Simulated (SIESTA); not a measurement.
Crystal: MnAu.

```
CELL_PARAMETERS angstrom
3.20776 0.00000 0.00000
0.00000 3.20776 0.00000
0.00000 0.00000 3.20776
ATOMIC_POSITIONS crystal
Au 0.00000 0.00000 0.00000
Mn 0.50000 0.50000 0.50000
```

The cell comes from a database or a generator and needn't be the stable form of this composition.

Base run:

| Property | Result |
| --- | --- |
| Program | SIESTA 5.4.2 |
| Functional | PBE |
| Potentials or basis | PseudoDojo 0.4 standard (PBE files) |
| Basis | DZP (energy shift 0.003 Ry; two zetas on semicore shells) |
| Grid cutoff | 800 Ry |
| Energy shift | 0.003 Ry |
| k mesh | 8 × 8 × 8 |
| Occupations | fermi-dirac, width 0.05 eV |
| Spin | collinear spin, ferromagnetic start |
| Starting moments | [0.0, 4.0] μB |
| Fixed moment | 2 μB |

Its results: pressure -11.1 GPa; site moments Au -0.32; Mn +2.32 μB.

Task: The run is repeated on the same cell with these changes: fixed moment from 2 μB to 3 μB. What comes out?

Result: Pressure -5.4 GPa; site moments Au -0.38; Mn +3.38 μB.

Caveats: short orbitals over semicore shells can move pressures by several GPa; the basis of atomic orbitals isn't converged, which shifts pressures, moduli and gaps; the total moment is fixed, so each spin has its own Fermi level; the moment is held away from its start (some runs).

Run times: of two timed runs behind this (PBE single point; inputs of 2 atoms), the shorter needed 2.3 min of wall time and the longer 3 min, on one thread of Intel Xeon Platinum 8259CL (Skylake/Cascade Lake). Launch command of the longer: `siesta MnAu.fdf > MnAu.out 2>&1`. The hosts were shared with other jobs, which can slow a run.
